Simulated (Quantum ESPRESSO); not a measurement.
CdH2O2: single point with PBE

The system is CdH2O2.

```
CELL_PARAMETERS angstrom
3.83982 0.00000 0.00000
-1.91991 3.32538 0.00000
0.00000 0.00000 4.44139
ATOMIC_POSITIONS crystal
Cd 0.32732 0.66417 0.97982
O 0.68154 0.32551 0.20112
O 0.00608 0.00411 0.78846
H 0.66579 0.33065 0.42661
H 0.99059 0.97986 0.00745
```

The cell comes from a database or a generator and needn't be the stable form of this composition.

The cell isn't the ideal one: atoms moved at random, drawn with an rms of 0.05 Å.

```json
{"Program": "Quantum ESPRESSO 7.5", "Task": "single point", "Functional": "PBE", "Potentials or basis": "SSSP 1.3 efficiency PBE", "Cutoff": "816 eV", "Density cutoff": "6531 eV", "k mesh": "8 × 8 × 6", "Occupations": "fermi-dirac, width 0.05 eV", "Spin": "no spin polarisation", "Mixing beta": "0.5", "Most SCF iterations": "120", "SCF threshold": "1e-09 Ry"}
```

| Item | Value |
| --- | --- |
| Pressure | -1.0 GPa |
| Largest force | 1.282 eV/Å |
| Band gap on the k mesh | 1.19 eV, indirect (least direct gap 1.68 eV) |

Forces on the atoms (eV/Å):
```
Cd   0.265 -0.125 -0.078
O   -0.325  0.079  1.238
O   -0.014 -0.067 -0.248
H    0.167 -0.029 -1.239
H   -0.094  0.141  0.328
```

Stress tensor (GPa, compression positive):
```
 0.80 -0.38  0.19
-0.38 -1.61  0.23
 0.19  0.23 -2.21
```

Levels at points of the mesh, in eV from the valence-band top:
```
             k point  band 11  band 12  band 13  band 14  band 15  band 16
  (0.00, 0.00, 0.00)    -0.91    -0.60    -0.49     1.19     6.21     9.76
 (0.00, 0.00, -0.50)    -1.03    -0.45    -0.36     3.06     4.74    10.00
 (0.00, -0.50, 0.00)    -2.33    -1.74    -0.02     5.26     6.12     8.25
(0.00, -0.50, -0.50)    -2.11    -1.65    -0.27     5.49     6.19     8.30
 (0.50, -0.50, 0.00)    -2.37    -1.71     0.00     5.15     6.08     8.25
 (-0.50, 0.00, 0.00)    -2.33    -1.63    -0.02     5.26     6.06     8.08
(0.50, -0.50, -0.50)    -2.14    -1.57    -0.24     5.38     6.15     8.21
(-0.50, 0.00, -0.50)    -2.10    -1.48    -0.27     5.50     6.12     8.21
```

It took 3.1 min on 1 thread of Arm Neoverse V2, on a shared host, peak memory 0.44 GiB.

A k mesh can miss the band edges.
